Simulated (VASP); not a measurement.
Set up this calculation in VASP 6.6.1, as the native input.

- Task: relaxation of cell and atoms
- Functional: PBEsol
- Dispersion: D3(BJ)
- Potentials or basis: VASP PAW PBE potentials, release 64 (Sn_d, As)
- Cutoff: 520 eV
- k mesh: 10 × 10 × 10
- Occupations: gaussian, width 0.02 eV
- Spin: no spin polarisation
- Further INCAR settings: ALGO = Normal; EDIFF = 1e-07; IBRION = 2; EDIFFG = -0.002; NSW = 80; ISIF = 3

The structure of SnAs lies in POSCAR:

```
SnAs
1.0
    0.0000000000      2.8405000000      2.8405000000
    2.8405000000      0.0000000000      2.8405000000
    2.8405000000      2.8405000000      0.0000000000
Sn As
1 1
Direct
    0.0000000000      0.0000000000      0.0000000000
    0.5000000000      0.5000000000      0.5000000000
```

The input as run:

INCAR

```
SYSTEM = SnAs
PREC = Accurate ; ENCUT = 520
EDIFF = 1E-7 ; ISMEAR = 0
SIGMA = 0.02 ; LREAL = .False.
LASPH = .True. ; NELM = 80
ALGO = Normal ; ISIF = 3
LWAVE = .False. ; LCHARG = .False.
GGA = PS ; IVDW = 12
IBRION = 2 ; NSW = 80
EDIFFG = -0.002
```

KPOINTS

```
Automatic mesh
0
Gamma
  10 10 10
  0 0 0
```

Potentials or basis: VASP PAW PBE potentials, release 64 (Sn_d, As).

Launch:

```console
$ cat potpaw_PBE.64/Sn_d/POTCAR potpaw_PBE.64/As/POTCAR > POTCAR
$ mpirun -np 1 vasp_std > vasp.out
```

Results of the run:

The relaxed volume is 22.51 Å³/atom and the relaxed cell is a = 3.993 Å, b = 3.993 Å, c = 3.993 Å, α = 60.00°, β = 60.00°, γ = 60.00°. The space group after relaxing (to 0.05 Å) is Fm-3m (No. 225) and the energy gained by relaxing is 1.8 meV/atom. The ionic steps are 3. The pressure after relaxing is 0.0 GPa. The band gap on the k mesh is none (metal or under the smearing width) and the dispersion energy per atom is -0.409 eV.

Caveat: the PAW data sets were made with another functional, which shifts forces and pressure a little; pairwise dispersion overbinds metals, which lowers pressure and volume.

Wall time 30 s on 1 thread of Intel(R) Xeon(R) 6975P-C (Granite Rapids), on a shared host, peak memory 0.2 GiB.
